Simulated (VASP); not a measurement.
The system is ScF3.

```
CELL_PARAMETERS angstrom
4.01245 0.00000 0.00000
0.00000 4.01245 0.00000
0.00000 0.00000 4.01245
ATOMIC_POSITIONS crystal
Sc 0.00000 0.00000 0.00000
F 0.00000 0.00000 0.50000
F 0.00000 0.50000 0.00000
F 0.50000 0.00000 0.00000
```

* Program: VASP 6.6.1
* Task: relaxation of cell and atoms
* Functional: rev-vdW-DF2
* Potentials or basis: VASP PAW PBE potentials, release 64 (Sc_sv, F)
* Cutoff: 600 eV
* k mesh: 7 × 7 × 7
* Occupations: fermi-dirac, width 0.05 eV
* Spin: no spin polarisation

At the start: pressure 2.7 GPa; volume 16.15 Å³/atom.

Task: How do energy, volume and symmetry change on relaxing?

Result: Over 3 steps the energy falls by 3.6 meV/atom and the volume is 16.59 Å³/atom (+2.7 %); space group Pm-3m (No. 221, to 0.05 Å).

Step by step:
```tsv
step	energy change (eV)	largest force (eV/Å)	pressure (GPa)	volume (Å³)
1	0.0000	0.0000	2.68	64.60
2	-0.0116	0.0000	-1.05	67.16
3	-0.0143	0.0000	0.01	66.36
```

Final structure:
```xyz
4
Lattice="4.0486 0.0000 0.0000 0.0000 4.0486 0.0000 0.0000 0.0000 4.0486" Properties=species:S:1:pos:R:3 pbc="T T T"
Sc    0.0000    0.0000    0.0000
F     0.0000    0.0000    2.0243
F     0.0000    2.0243    0.0000
F     2.0243    0.0000    0.0000
```

Caveat: the PAW data sets were made with another functional, which shifts forces and pressure a little.

Time and hardware: the rev-vdW-DF2 cell relaxation behind this (4 atoms in its input) needed 1.7 min of wall time on one MPI rank of Intel Xeon Platinum 8488C (Sapphire Rapids). The command was `mpirun -np 1 vasp_std > vasp.out`. The host was shared with other jobs, which can slow a run.
